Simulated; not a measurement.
# TePb (Fm-3m): settings compared

One crystal, TePb, is run at these levels: LDA, PBE, PBEsol+D3(BJ); tasks: elastic constants, band structure, single point, equation of state.

Program: an electronic-structure code. These are calculated values, not measurements. Logs are shortened: lines on timing, memory, paths and dates and some standing lists are left out, and cuts for length are marked.

**The experiment to reproduce.**

From a printed reference work, monograph, for a bulk crystal of TePb at 4.2 K: band gap 0.19 eV (direct).

The results are compared with them further down.

### 1 Starting point

It takes space group Fm-3m (No. 225, cubic). Conventional cell: a = 6.462 Å, b = 6.462 Å, c = 6.462 Å, α = 90.00°, β = 90.00°, γ = 90.00°. Pb (site symmetry m-3m) is surrounded by 6 Te at 3.23 Å. Te (site symmetry m-3m) is surrounded by 6 Pb at 3.23 Å.

### 2 Elastic constants, LDA

Contents of input.yaml:

```yaml
crystal:
  lattice:
    - [0.0, 3.231, 3.231]
    - [3.231, 0.0, 3.231]
    - [3.231, 3.231, 0.0]
  atoms:
    - { symbol: Pb, position: [0.0, 0.0, 0.0] }
    - { symbol: Te, position: [0.5, 0.5, 0.5] }
hamiltonian:
  xc: lda
  pseudopotentials: { kind: paw }
kpoints:
  mp_grid: { grid: [6, 6, 6] }
scf:
  occupations: { method: fixed }
output:
  forces: true
  stress: true
elastic:
  mode: relaxed_ion
  stencil: two_point
```

Potentials or basis: built-in PAW.

Started as:

```bash
$ dft run input.yaml --threads 2 --pin off --max-ram 5120MiB --backend cpu --events-out ev --progress --plain --runs-dir out
```

What it wrote:

```text
Warning: RAYON_NUM_THREADS=2 ignored (pool sized by the plan → 2); use --threads N
Engine: dft, aarch64-unknown-linux-gnu
Pseudopotentials: kind: paw
Pseudopotential: Pb, paw, valence charge 14, recommended cutoff 420 eV (normal), Pb.paw
Pseudopotential: Te, paw, valence charge 16, recommended cutoff 420 eV (normal), Te.paw
Functional definition: SPW92
  exchange = slater_x
  correlation = pw_c
Crystal: 2 atoms, lattice volume = 67.459 Å³
Basis set: ecut = 420 eV, 1363 PW (Γ)
Bands: 19, of which v1, the nominal top of the filled ones, is band 15 counted from 1 (14 counted from 0)
Symmetry: 48 space group operations
Space group: Fm-3m (ITA 225), of the structure as read, at distance tolerance 4.1e-5 Å
k-points: 16 of 216
Non-local potential: Pb, projectors of the file, l = 0: 2, l = 1: 2, l = 2: 2, l = 3: 2
Non-local potential: Te, projectors of the file, l = 0: 2, l = 1: 2, l = 2: 2, l = 3: 2
PAW form: soft (Blöchl's): semilocal exchange-correlation on the pseudo side does not see the compensation charge
PAW frozen core: Pb, regenerated for the run's functional, and the local potential with it (the file was generated under x = pbe(κ = 0.804, μ = 0.2195149727645171), c = pbe(β = 0.06672455060314922))
PAW frozen core: Te, regenerated for the run's functional, and the local potential with it (the file was generated under x = pbe(κ = 0.804, μ = 0.2195149727645171), c = pbe(β = 0.06672455060314922))
PAW one-centre angular grid: Pb, 590 points (default); XC on 64 Gauss nodes
PAW one-centre angular grid: Te, 590 points (default); XC on 64 Gauss nodes
Initial density: superposition of atomic densities (neutral atoms: chi_scale 0, normalization atom), corrected by the library's trained network
Initial wavefunctions: pseudopotential atomic-orbital guess
Functional: x = slater, c = lda
SCF iter   1: F=—  HF=-18430.260918 eV  |F-HF|=—  |Δ(HF+E_count)|=         —  Δρ=4.27e-3  dr2=7.09e-3  ethr=1.77e-3  ⟨swp⟩=4.9  Hψ=1288  notcnv=0  defer=24
preconditioner: auto → none  [insulator: Δε(μ)=0.638 eV  Ē_g=14.622 eV  n_scr=14 (ndim 8)  ℏωp=20.2 eV  f_vac=0.014  ε∞_Penn≈2.9]
SCF iter   2: F=—  HF=-18430.256445 eV  |F-HF|=—  |Δ(HF+E_count)|=   4.47e-3  Δρ=1.82e-3  dr2=1.07e-3  ethr=2.36e-5  ⟨swp⟩=2.6  Hψ=625  notcnv=0  defer=26
SCF iter   3: F=—  HF=-18430.256301 eV  |F-HF|=—  |Δ(HF+E_count)|=   1.44e-4  Δρ=4.66e-4  dr2=3.02e-4  ethr=3.56e-6  ⟨swp⟩=2.3  Hψ=509  notcnv=0  defer=27
SCF iter   4: F=—  HF=-18430.256209 eV  |F-HF|=—  |Δ(HF+E_count)|=   9.18e-5  Δρ=1.49e-4  dr2=9.84e-6  ethr=1.01e-6  ⟨swp⟩=2.8  Hψ=475  notcnv=0  defer=26
SCF iter   5: F=—  HF=-18430.256209 eV  |F-HF|=—  |Δ(HF+E_count)|=   4.91e-7  Δρ=3.00e-5  dr2=6.06e-7  ethr=3.28e-8  ⟨swp⟩=2.1  Hψ=544  notcnv=0  defer=10
SCF iter   6: F=—  HF=-18430.256212 eV  |F-HF|=—  |Δ(HF+E_count)|=   2.77e-6  Δρ=5.79e-6  dr2=1.52e-8  ethr=2.02e-9  ⟨swp⟩=2.0  Hψ=544  notcnv=0  defer=5
SCF iter   7: F=—  HF=-18430.256212 eV  |F-HF|=—  |Δ(HF+E_count)|=   1.12e-9  Δρ=5.42e-7  dr2=2.21e-10  ethr=5.05e-11  ⟨swp⟩=2.0  Hψ=417  notcnv=0  defer=5
SCF iter   8: F=—  HF=-18430.256212 eV  |F-HF|=—  |Δ(HF+E_count)|=  5.46e-11  Δρ=1.31e-7  dr2=9.30e-12  ethr=7.36e-13 (applied; sched 1.00e-12)  ⟨swp⟩=2.1  Hψ=535  notcnv=0  defer=5
SCF iter   9: F=-18430.256212 eV  HF=-18430.256212 eV  |F-HF|=3.64e-12  |Δ(HF+E_count)|=  7.28e-12  Δρ=5.05e-9  dr2=1.20e-14  ethr=1.00e-12  ⟨swp⟩=6.2  Hψ=1862  notcnv=0
[... 51 lines left out ...]
--- Per-component energies (eV) ---
  E_band       = -325.089307
  E_kinetic    = 469.893775
  E_local      = -2396.482685  (includes V_loc(G=0)·N_el)
  E_nonlocal   = 49.370066
  E_hartree    = 1253.894566
  E_xc         = -343.347998
  E_vxc        = -238.748697  (∫ρ·V_xc dr)
  E_paw        = -14611.265556  (= ΣΔE_a)
  E_vpaw       = -716.910734  (= ΣTr[D̂ρ^β])
  E_aug_tail   = -0.000162  (compensation charges beyond the density's cutoff)
  E_ewald      = -2852.919164
  E_core_change = 0.600948  (= ΣΔE_core)
  E_smearing   = -0.000000  (= −TS)
  E_closure    = -0.000000  (closes the sum)
  Σ components = -18430.256212   (vs F -18430.256212, Δ=0.00e0)
--- Forces (eV/Å), atoms counted from 1 ---
  atom   1  Pb    -0.00000000    -0.00000000     0.00000000
  atom   2  Te     0.00000000     0.00000000    -0.00000000
  max |Σ_I F_I| component: 2.01e-29 eV/Å
--- Stress (GPa, compression-positive) ---
       -1.704063       0.000000       0.000000
        0.000000      -1.704063      -0.000000
       -0.000000       0.000000      -1.704063
  P = ⅓ Tr σ = -1.7041 GPa (-17.041 kbar)
--- Band table (eV; the first three rows and the last of 16) ---
  k-point 0: bands = ["-27.7085", "-27.7085", "-27.7021", "-27.7021", "-27.7021", "-8.2666", "-8.2666", "-8.2535", "-8.2535", "-8.2535", "-3.7199", "2.6169", "7.0241", "7.0241", "7.0241", "12.3500", "12.3500", "12.3500", "14.2035"]
  k-point 1: bands = ["-27.7085", "-27.7085", "-27.7020", "-27.7019", "-27.7019", "-8.2701", "-8.2701", "-8.2529", "-8.2497", "-8.2497", "-3.4847", "1.9134", "7.0979", "7.0979", "7.3922", "11.1758", "11.4400", "11.4400", "14.0057"]
  k-point 2: bands = ["-27.7084", "-27.7084", "-27.7018", "-27.7017", "-27.7017", "-8.2783", "-8.2783", "-8.2518", "-8.2409", "-8.2409", "-2.8435", "0.5461", "7.3190", "7.3190", "7.9499", "9.7353", "10.1597", "10.1597", "14.9261"]
  k-point 15: bands = ["-27.7087", "-27.7082", "-27.7020", "-27.7014", "-27.7011", "-8.3187", "-8.2647", "-8.2550", "-8.2367", "-8.2271", "-1.9377", "0.4422", "4.1930", "5.0167", "7.1011", "11.0899", "12.6731", "14.2728", "14.3139"]
--- Elastic constants: 2 strain directions × 2 members + reference (group order 48) ---
  dense FFT box of the reference and of every strained cell: 32×32×32
  strains applied: 11, 23; error gains: componentwise 1.00 (the most a stress slope's error grows in a printed constant), spectral 1.73 (1 for all six strains in a standard setting)
  C = ∂σ_k/∂η_j (tension-positive GPa; Voigt order 11 22 33 23 13 12):
       114.877      4.199      4.199     -0.000     -0.000     -0.000
         4.199    114.877      4.199     -0.000     -0.000      0.000
         4.199      4.199    114.877     -0.000     -0.000     -0.000
        -0.000      0.000      0.000     15.691     -0.000      0.000
        -0.000      0.000     -0.000     -0.000     15.691      0.000
         0.000     -0.000     -0.000     -0.000     -0.000     15.691
  reference stress σ⁰ (GPa):      1.704      1.704      1.704     -0.000     -0.000     -0.000
  C* (energy form; C + prestress term) asymmetry max|C*_kj − C*_jk| = 1.776e-15 GPa — a small one proves nothing (zero by symmetry where the batch's group is 432, −43m or m−3m); a large one is finite-difference/SCF noise where every solve meets its electron count
  moduli (Voigt/Reuss/Hill, GPa): K = 41.09/41.09/41.09   G = 31.55/21.99/26.77   E = 65.99   ν = 0.232
  mechanically stable: yes (min eigenvalue of sym C = 15.69 GPa)
  strain η (Voigt 11):  stress-route row diagonal C_11 = 114.88 GPa, energy-path curvature d²(F+E_count+ΔE)/dδ²/Ω₀ = 114.96 GPa
         δ    σ_11 (GPa)             F (eV)   n_scf  n_hpsi   n_pw
    -2.000e-3       1.4712      -18430.2575471       7   11394   1363   relax 0 steps, max|allowed force component| 1.46e-29 eV/Å
     2.000e-3       1.9307      -18430.2546821       5    7370   1363   relax 0 steps, max|allowed force component| 1.30e-29 eV/Å
  strain η (Voigt 23):  stress-route row diagonal C_44 = 15.69 GPa, energy-path curvature d²(F+E_count+ΔE)/dδ²/Ω₀ = 14.93 GPa
         δ    σ_23 (GPa)             F (eV)   n_scf  n_hpsi   n_pw
    -2.000e-3      -0.0314      -18430.2561968       7   14772   1363   relax 0 steps, max|allowed force component| 7.10e-30 eV/Å
     2.000e-3       0.0314      -18430.2561968       5   13045   1363   relax 0 steps, max|allowed force component| 7.10e-29 eV/Å
```

elastic.tsv:

```text
# convention: tension-positive GPa; Voigt order 11 22 33 23 13 12; engineering shear strains; stresses and constants hold the Pulay correction, whose part of sigma0, of c and of each member's stress the lines and columns named pulay_correction_..._gpa give (of c_energy it is that of c and, on the columns of strains 1 to 3, that of sigma0; of a layer's constants it is that of c in the plane, times a tenth of its plane spacing in ang); where a line pulay_correction_withheld stands none holds it
[... 15 lines left out ...]
6	7.1233214415e-38	-1.9721522631e-31	-3.1554436209e-30	-1.0735993749e-47	-3.1554436209e-30	1.5690672443e1	-4.6322223661e-17	-4.6322223661e-17	-4.6322223661e-17	-1.0735993749e-47	-3.1554436209e-30	1.5690672443e1	-5.9181743619e-35	1.1035251459e-35	-1.0691058840e-50	-2.4074124305e-35	1.3747482132e-50	-1.0045983823e-2
```

elastic_members.tsv:

```text
# convention: tension-positive GPa; Voigt order 11 22 33 23 13 12; engineering shear strains; stresses and constants hold the Pulay correction, whose part of sigma0, of c and of each member's stress the lines and columns named pulay_correction_..._gpa give (of c_energy it is that of c and, on the columns of strains 1 to 3, that of sigma0; of a layer's constants it is that of c in the plane, times a tenth of its plane spacing in ang); where a line pulay_correction_withheld stands none holds it
[... 10 lines left out ...]
3	2.0000000000e-3	1.7041250131e0	1.7040407543e0	1.7040407543e0	3.1381769694e-2	8.3380002590e-16	5.2112501619e-16	-1.8430256197e4	-1.8430256197e4	5	13045	1363	0	7.0997481470e-29	0.0000000000e0	-2.6136458441e-2	-2.6137734737e-2	-2.6137734737e-2	-2.0097046659e-5	4.7710420183e-21	-0.0000000000e0	1.8345687245e-6	0.0000000000e0
```

Wall time 6.3 s (2 threads of Arm Neoverse V1, shared host); peak memory 0.38 GiB.

Results:

```
Free energy                     : -18430.2562 eV
Pressure                        : -1.7 GPa
Band gap on the k mesh          : 0.65 eV, direct
Elastic constants C11, C12, C44 : 115, 4, 16 GPa
Voigt bulk modulus              : 41 GPa
```

Elastic tensor in Voigt notation (GPa, in the Cartesian axes of the cell as first typed):
```
115   4   4   0   0   0
  4 115   4   0   0   0
  4   4 115   0   0   0
  0   0   0  16   0   0
  0   0   0   0  16   0
  0   0   0   0   0  16
```

Caveat: spin-orbit coupling is left out, which as a rule narrows the gap of such compounds by several tenths of an eV; the PAW data sets come from PBE, with cores solved anew for the run's functional, which leaves a small shift of forces and pressure.

(Continued in part 2 of 2.)
